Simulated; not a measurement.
# HgI: equation of state

An exercise on one series of results from a longer session: the logs are not shown, and one member is left open.

Method: DFT LDA, scalar-relativistic.

**The system as given**

It takes space group I4/mmm (No. 139, tetragonal). The conventional cell has a = 4.920 Å, b = 4.920 Å, c = 11.610 Å, α = 90.00°, β = 90.00°, γ = 90.00°. Hg (site symmetry 4mm) has 1 I at 2.68 Å and 1 Hg at 2.69 Å in its first shell of neighbours. I (site symmetry 4mm) has 1 Hg at 2.68 Å in its first shell of neighbours.

Structure file:

```xyz
4
Lattice="-2.4600 2.4600 5.8050 2.4600 -2.4600 5.8050 2.4600 2.4600 -5.8050" Properties=species:S:1:pos:R:3 pbc="T T T"
Hg    0.0000    0.0000    1.3468
Hg    0.0000    0.0000   10.2632
I     0.0000    0.0000    4.0287
I     0.0000    0.0000    7.5813
```

Atoms are numbered in the order of the input: Hg1, Hg2, I3, I4.

The first run:

File input.yaml:

```yaml
crystal:
  lattice:
    - [-2.4097818274, 2.4097818274, 5.6864973611]
    - [2.4097818274, -2.4097818274, 5.6864973611]
    - [2.4097818274, 2.4097818274, -5.6864973611]
  atoms:
    - { symbol: Hg, position: [0.116, 0.116, 0.0] }
    - { symbol: Hg, position: [0.884, 0.884, 0.0] }
    - { symbol: I, position: [0.347, 0.347, 0.0] }
    - { symbol: I, position: [0.653, 0.653, 0.0] }
kpoints:
  mp_grid: { grid: [8, 8, 8] }
  band_path:
    path:
      - [0.0, 0.0, 0.0]
      - [0.0, 0.0, 0.5]
      - [0.25, 0.25, 0.25]
      - [0.0, 0.5, 0.0]
      - [0.0, 0.0, 0.0]
      - [0.5, 0.5, -0.5]
      - [0.2948958062, 0.7051041938, -0.2948958062]
      - [-0.2948958062, 0.2948958062, 0.2948958062]
      - [0.0, 0.0, 0.0]
    npoints: 5
scf:
  occupations: { method: fermi_dirac, width: 0.02 }
hamiltonian:
  xc: lda
  pseudopotentials: { kind: all_electron, lapw: { basis_error: 0.0005 } }
output:
  forces: true
  stress: true
  eigenvalues: true
```

The run is started by

```bash
$ dft run input.yaml --threads 1 --pin off --max-ram 4096MiB --backend cpu --events-out ev --progress --plain --runs-dir out
```

Among the steps run: Volume × 0.94, LAPW; Volume × 0.94, PAW; Volume × 0.94, crystal datasets; Volume × 0.98, LAPW; Volume × 0.98, PAW; Volume × 0.98, crystal datasets; Volume × 1.01, LAPW; Volume × 1.01, PAW; Volume × 1.01, crystal datasets; Volume × 1.04, LAPW; Volume × 1.04, PAW; Volume × 1.04, crystal datasets.

One of the session's tables, all rows but one given; the rest of the session is left out.

```
          method  volume (Å³/atom)  pressure (GPa)  gap on the k mesh (eV)  largest force (eV/Å)
            LAPW            33.022            0.76                    1.61                 1.051
            LAPW            34.427           -0.83                    1.54                 0.952
            LAPW            35.481           -1.77                    1.48                 0.881
            LAPW            36.535           -2.54                    1.43                 0.813
             PAW            33.022            0.76                    1.61                 1.050
             PAW            34.427               ?                       ?                     ?
             PAW            35.481           -1.77                    1.48                 0.881
             PAW            36.535           -2.54                    1.42                 0.813
crystal datasets            33.022            0.76                    1.61                 1.051
crystal datasets            34.427           -0.83                    1.54                 0.951
crystal datasets            35.481           -1.77                    1.48                 0.881
crystal datasets            36.535           -2.54                    1.43                 0.813
```

**Question.** Estimate the row for PAW, 34.427.

**Answer.** pressure (GPa): -0.83; gap on the k mesh (eV): 1.53; largest force (eV/Å): 0.951.

Caveats from the session: Shape and positions are held, so a fully relaxed modulus can be lower. Warnings in the runs' records: gradients without spin orbit, crystal datasets made.

Cost: 12 timed runs behind this (inputs of 4 atoms) took 20 s to 4.8 min of wall time each (median 27 s), on one thread of Arm Neoverse V1. The hosts were shared, so the times are rough. The program was a development build.
